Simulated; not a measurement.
# Which way does CsBr + TlCl ⇌ CsCl + TlBr run?

Plane-wave DFT with scalar-relativistic PAW potentials, cutoff 420 eV, Γ-centred meshes chosen by cell and gap, Gaussian smearing with energies taken to zero width. Every cell was relaxed (cell and atoms) in a run of its own, within the symmetry of its start. Functional: PBE.

Total energies hold large constants for each element; a whole number of eV per atom of each element is taken off below, which cancels in a balanced reaction.

| compound | lowest structure computed | structures tried | V (Å³/atom) | gap on mesh (eV) | E (eV per formula unit, common shift removed) |
| --- | --- | --- | --- | --- | --- |
| CsBr | Fm-3m | 4 | 50.01 | 4.29 | -3.5624 |
| TlCl | Fm-3m | 4 | 34.79 | 2.55 | -2.7035 |
| CsCl | Fm-3m | 3 | 44.27 | 4.84 | -4.2292 |
| TlBr | Fm-3m | 4 | 38.82 | 2.30 | -2.0968 |

Task: Work out the reaction energy at 0 K.

Result: ΔE = E(CsCl) + E(TlBr) − E(CsBr) − E(TlCl) = -0.060 eV, or -5.8 kJ per mole of reaction (-15.0 meV/atom). The right side is lower: Cs takes Cl and Tl takes Br. Pauling's electronegativities (Cs 0.79, Tl 1.62; Br 2.96, Cl 3.16) would pair Cs with Cl, the most ionic bond; the result follows that. All four are computed as solids; where they are solids at ordinary conditions entropy changes little. A lower structure that wasn't tried would shift the value, and mixed crystals may lie lower than either side. This functional puts CsBr lowest in Fm-3m, which isn't its usual phase at room temperature. This functional puts TlCl lowest in Fm-3m, which isn't its usual phase at room temperature. This functional puts CsCl lowest in Fm-3m, which isn't its usual phase at room temperature. This functional puts TlBr lowest in Fm-3m, which isn't its usual phase at room temperature.

Spin-orbit coupling is left out, which matters for the bands of heavy elements. For Tl, Pb and Bi spin-orbit coupling shifts energies too.

Time and hardware: 4 timed runs behind this (PBE cell relaxation; inputs of 2 atoms) needed 2.7 to 10 s of wall time each, on 1 to 2 threads of Arm Neoverse V2 (where recorded). Launch command of the longest: `dft run input.yaml --threads 1 --pin off --max-ram 1331MiB --backend cpu --events-out ev --progress --plain --runs-dir out`. Some hosts were shared, and the program was a development build.
